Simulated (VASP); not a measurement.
# A machine-learned force field tested on fresh DFT frames: compounds in the zincblende structure

PBE, machine-learned force field (refit, tested on fresh DFT frames), VASP 6.6.1.

| System | Temperature the field is meant for (K) | k mesh | Force error on fresh DFT frames (meV/Å) | Energy error on fresh frames (meV/atom) | Stress error on fresh frames (kbar) | Force error on the frames not used to choose settings (meV/Å) |
|---|---|---|---|---|---|---|
| SiC | 700 | 2 × 2 × 2 | 14.3 | 0.13 | 0.33 | 14.7 |
| GaP | 700 | 2 × 2 × 2 | 32.0 | 0.72 | 3.61 | 34.3 |
| BeS | 300 | 2 × 2 × 2 | 49.6 | 0.33 | 3.11 | 53.5 |
| ZnS | 700 | 1 × 1 × 1 | 14.7 | 1.19 | 0.37 | 14.9 |
| HgS | 500 | 2 × 2 × 2 | 35.6 | 1.96 | 0.86 | 26.8 |
| BAs | 300 | 2 × 2 × 2 | 8.4 | 0.09 | 0.22 | 7.6 |
| AlAs | 700 | 2 × 2 × 2 | ? | ? | ? | ? |
| GaAs | 700 | 2 × 2 × 2 | 15.3 | 0.12 | 0.24 | 15.4 |
| GaSb | 300 | 1 × 1 × 1 | 44.7 | 0.75 | 0.37 | 41.6 |
| BeTe | 300 | 2 × 2 × 2 | 6.8 | 0.10 | 0.14 | 6.5 |
| MgTe | 500 | 2 × 2 × 1 | 50.7 | 1.90 | 2.17 | 44.9 |

What does the same calculation give for AlAs?

## Answer

Force error on fresh DFT frames (meV/Å): 81.5; Energy error on fresh frames (meV/atom): 1.31; Stress error on fresh frames (kbar): 3.50; Force error on the frames not used to choose settings (meV/Å): 70.4.

Limits: for BeS, HgS, BAs, AlAs, GaAs, BeTe, MgTe: the test rests on 8 frames at one temperature; for SiC, GaP, ZnS, GaSb: the test rests on 14 frames at one temperature.

## Input for BAs

INCAR.step1:
```
LCHARG = F
LWAVE = F
ML_LMLFF = T
ML_MODE = refit
```

INCAR.step2:
```
IBRION = 0
ISIF = 2
ISYM = 0
LANGEVIN_GAMMA = 10 10
LCHARG = F
LWAVE = F
MDALGO = 3
ML_IERR = 50
ML_LMLFF = T
ML_MODE = run
ML_OUTBLOCK = 10
NSW = 4000
POTIM = 1.5
RANDOM_SEED = 4711 0 0
TEBEG = 300
TEEND = 300
```

INCAR.step3:
```
ALGO = Normal
EDIFF = 1E-6
ENCUT = 420
GGA = PE
IBRION = 11
ISIF = 2
ISMEAR = 0
ISYM = 0
KPAR = 4
LASPH = T
LCHARG = F
LREAL = Auto
LWAVE = F
NCORE = 2
NELM = 80
NELMIN = 4
NSW = 8
PREC = Normal
SIGMA = 0.05
```

INCAR.step4:
```
IBRION = 11
ISIF = 2
ISYM = 0
LCHARG = F
LWAVE = F
ML_IERR = 1
ML_LMLFF = T
ML_MODE = run
ML_OUTPUT_MODE = 1
NSW = 8
```

KPOINTS.step1:
```
k-points
0
Gamma
  1 1 1
```

KPOINTS.step3:
```
k-points
0
Monkhorst-Pack
  2 2 2
```

POSCAR.step1:
```
BAs
1.0
    0.0000000000      4.7770000000      4.7770000000
    4.7770000000      0.0000000000      4.7770000000
    4.7770000000      4.7770000000      0.0000000000
As B
8 8
Direct
    0.3750000000      0.3750000000      0.3750000000
    0.3750000000      0.3750000000      0.8750000000
    0.3750000000      0.8750000000      0.3750000000
    0.3750000000      0.8750000000      0.8750000000
    0.8750000000      0.3750000000      0.3750000000
    0.8750000000      0.3750000000      0.8750000000
    0.8750000000      0.8750000000      0.3750000000
    0.8750000000      0.8750000000      0.8750000000
    0.0000000000      0.0000000000      0.0000000000
    0.0000000000      0.0000000000      0.5000000000
    0.0000000000      0.5000000000      0.0000000000
    0.0000000000      0.5000000000      0.5000000000
    0.5000000000      0.0000000000      0.0000000000
    0.5000000000      0.0000000000      0.5000000000
    0.5000000000      0.5000000000      0.0000000000
    0.5000000000      0.5000000000      0.5000000000
```

POSCAR.step2:
```
BAs
1.0
    0.000000000000      4.777002257797      4.777002257797
    4.777002257797      0.000000000000      4.777002257797
    4.777002257797      4.777002257797      0.000000000000
As B
8 8
Direct
    0.375000000000      0.375000000000      0.375000000000
    0.375000000000      0.375000000000      0.875000000000
    0.375000000000      0.875000000000      0.375000000000
    0.375000000000      0.875000000000      0.875000000000
    0.875000000000      0.375000000000      0.375000000000
    0.875000000000      0.375000000000      0.875000000000
    0.875000000000      0.875000000000      0.375000000000
    0.875000000000      0.875000000000      0.875000000000
    0.000000000000      0.000000000000      0.000000000000
    0.000000000000      0.000000000000      0.500000000000
    0.000000000000      0.500000000000      0.000000000000
    0.000000000000      0.500000000000      0.500000000000
    0.500000000000      0.000000000000      0.000000000000
    0.500000000000      0.000000000000      0.500000000000
    0.500000000000      0.500000000000      0.000000000000
    0.500000000000      0.500000000000      0.500000000000
```

POSCAR.step3:
```
BAs
1.0
    0.000000000000      4.777002000000      4.777002000000
    4.777002000000      0.000000000000      4.777002000000
    4.777002000000      4.777002000000      0.000000000000
As B
8 8
Direct
    0.399994270000      0.333482640000      0.349506760000
    0.395654900000      0.328847490000      0.850320470000
    0.391678540000      0.848392290000      0.338951690000
    0.385994710000      0.822222180000      0.860586490000
    0.904929660000      0.329939480000      0.356518300000
    0.902442030000      0.331732920000      0.854304560000
    0.880291690000      0.842528450000      0.355442580000
    0.883950950000      0.829560930000      0.848653410000
   -0.008925670000     -0.046615540000     -0.014559340000
    0.009115770000     -0.025460480000      0.472681230000
    0.016036670000      0.446973810000     -0.004424330000
    0.029412270000      0.462570840000      0.473711210000
    0.509156400000     -0.050837750000     -0.022382470000
    0.513019530000     -0.046790780000      0.484252260000
    0.536080290000      0.444164810000     -0.033942080000
    0.534357350000      0.482391360000      0.463609580000
```

POSCAR.test:
```
  0.344405610000    0.366543730000    0.320877970000
  0.341300160000    0.359688620000    0.847856000000
  0.322866800000    0.870245210000    0.343735300000
  0.344454930000    0.859046870000    0.826544010000
  0.818258640000    0.370615640000    0.348984240000
  0.844415250000    0.372924470000    0.833776400000
  0.836518110000    0.870050440000    0.326230050000
  0.826351640000    0.872972310000    0.843682510000
 -0.034759670000   -0.004060690000   -0.049793520000
 -0.057252030000   -0.001110080000    0.474348430000
 -0.037343880000    0.493581350000   -0.034915070000
 -0.036883710000    0.485955000000    0.459265280000
  0.459450760000   -0.024824280000   -0.024607650000
  0.459069340000   -0.004114110000    0.450941710000
  0.453325880000    0.493619090000   -0.046158920000
  0.448769090000    0.492968630000    0.477204110000

  0.279659890000    0.328549270000    0.398114640000
  0.304579460000    0.314523920000    0.894730830000
  0.291423540000    0.820015290000    0.400000840000
  0.294257530000    0.821474830000    0.899802010000
  0.802534280000    0.326992920000    0.369943690000
  0.783223120000    0.314672120000    0.892039240000
  0.790788300000    0.813782690000    0.400371340000
  0.801626570000    0.806184820000    0.891833340000
 -0.071893810000   -0.081499540000    0.026831420000
 -0.080686740000   -0.057821140000    0.518384730000
 -0.075719800000    0.443849600000    0.005419570000
 -0.096145170000    0.432419930000    0.534045010000
  0.426229620000   -0.060709820000    0.021331390000
  0.418081470000   -0.055423600000    0.527297440000
  0.413205440000    0.443243350000    0.028641580000
  0.419164250000    0.444999550000    0.516244770000

  0.355922080000    0.326029130000    0.382544060000
  0.359452430000    0.315363520000    0.878239930000
  0.357876220000    0.814426910000    0.379542290000
  0.339913070000    0.814224600000    0.880464370000
  0.854505960000    0.323853750000    0.368127960000
  0.858482730000    0.317211530000    0.893158540000
  0.843496250000    0.821690590000    0.386122250000
  0.859328410000    0.817891630000    0.875211420000
 -0.027682620000   -0.056946260000    0.009820280000
 -0.005457650000   -0.064399680000    0.496213670000
  0.001068200000    0.452275590000   -0.007528610000
 -0.027064050000    0.446543280000    0.510719230000
  0.473429250000   -0.050845530000    0.002008830000
  0.467528860000   -0.055540640000    0.503558220000
  0.483752090000    0.438600610000    0.015814200000
  0.481121260000    0.450522900000    0.494053370000

  0.358742580000    0.293301440000    0.398925960000
  0.352332370000    0.294101380000    0.908618460000
  0.336444380000    0.801175880000    0.399194470000
  0.364024590000    0.781602520000    0.884762950000
  0.856202900000    0.296032360000    0.404765050000
  0.877346710000    0.291024050000    0.892736290000
  0.850070340000    0.787632660000    0.394661370000
  0.848354460000    0.781295500000    0.900039410000
 -0.014752480000   -0.092634910000    0.012452810000
 -0.028118260000   -0.088407870000    0.539262370000
 -0.022472350000    0.403293510000    0.046458690000
 -0.006232560000    0.420390980000    0.513838470000
  0.466969110000   -0.078734190000    0.019193580000
  0.468256520000   -0.076867090000    0.527244920000
  0.502744310000    0.402727370000    0.020132970000
  0.474805590000    0.429043230000    0.530897610000

  0.298021190000    0.293431630000    0.411653410000
  0.310748010000    0.317093130000    0.889502470000
  0.322355530000    0.792346650000    0.393596530000
  0.320731000000    0.796691430000    0.904568040000
  0.819442830000    0.295854450000    0.406254330000
  0.812106190000    0.290672820000    0.916820420000
  0.832090620000    0.801885990000    0.391498470000
  0.801123160000    0.799521250000    0.904867110000
 -0.056873080000   -0.078769990000    0.016431580000
 -0.054008390000   -0.077299830000    0.527571790000
 -0.058233960000    0.422156600000    0.032432800000
 -0.065611920000    0.423591360000    0.538171430000
  0.437543450000   -0.069830120000    0.019372820000
  0.449513230000   -0.078510950000    0.520928620000
  0.436112710000    0.430014320000    0.031092830000
  0.450787090000    0.408201240000    0.523124900000

  0.281620220000    0.316388510000    0.429943220000
  0.282135390000    0.303619940000    0.942142730000
  0.271651590000    0.806286160000    0.442103380000
  0.271869730000    0.822124110000    0.933627280000
  0.774834420000    0.314700190000    0.435828020000
  0.777596450000    0.310437050000    0.939275810000
  0.775702180000    0.837158950000    0.418224020000
  0.781413710000    0.800240290000    0.915224880000
 -0.088073790000   -0.076512460000    0.055756780000
 -0.108393080000   -0.055671970000    0.555629810000
 -0.085156270000    0.430112550000    0.048207460000
 -0.110082500000    0.445288960000    0.558989990000
  0.394748430000   -0.053910430000    0.063793890000
  0.395493720000   -0.052753550000    0.555756150000
  0.402414430000    0.442433730000    0.048790190000
  0.405386490000    0.427631220000    0.570385910000

  0.267449390000    0.313135110000    0.430553880000
  0.264660770000    0.305378460000    0.916340690000
  0.273142110000    0.811058370000    0.428641510000
  0.276282530000    0.800297210000    0.940460260000
  0.773380750000    0.301113480000    0.439632100000
  0.771839060000    0.292627390000    0.949973990000
  0.776915840000    0.800968930000    0.445046620000
  0.766522860000    0.810796920000    0.939462880000
 -0.098650500000   -0.086344400000    0.074562800000
 -0.100185390000   -0.067257760000    0.570680080000
 -0.103629130000    0.439807500000    0.060488490000
 -0.097429580000    0.433668070000    0.568208390000
  0.383029340000   -0.058757750000    0.072812630000
  0.399184080000   -0.064271320000    0.573621070000
  0.389172340000    0.430618930000    0.049641880000
  0.399316380000    0.447806780000    0.541338390000
```

1 further input file isn't shown.

Commands (each step's output is kept before the next begins):
```
cat potpaw_PBE.64/As/POTCAR potpaw_PBE.64/B/POTCAR > POTCAR
cp ../ML_AB.train ML_AB
cp INCAR.step1 INCAR
cp KPOINTS.step1 KPOINTS
cp POSCAR.step1 POSCAR
mpirun -np 8 vasp_gam > vasp.out
cp ML_FFN ../ML_FF.fit
cp ML_FFN ML_FF
cp INCAR.step2 INCAR
cp POSCAR.step2 POSCAR
mpirun -np 8 vasp_gam > vasp.out
# POSCAR.test: 7 further structures after the one in POSCAR, taken evenly from XDATCAR of a force-field run
cp INCAR.step3 INCAR
cp KPOINTS.step3 KPOINTS
cp POSCAR.step3 POSCAR
mpirun -np 8 vasp_std < POSCAR.test > vasp.out
# POSCAR.test: 7 further structures after the one in POSCAR, taken evenly from XDATCAR of a force-field run
cp INCAR.step4 INCAR
cp KPOINTS.step1 KPOINTS
mpirun -np 8 vasp_gam < POSCAR.test > vasp.out
```

Run times: 11 timed runs behind this (inputs of 16 to 64 atoms) took 54 s to 9.1 min of wall time each (median 3.1 min), on 4 to 8 MPI ranks of various AMD EPYC and Intel Xeon processors. The hosts were shared, so the times are rough.
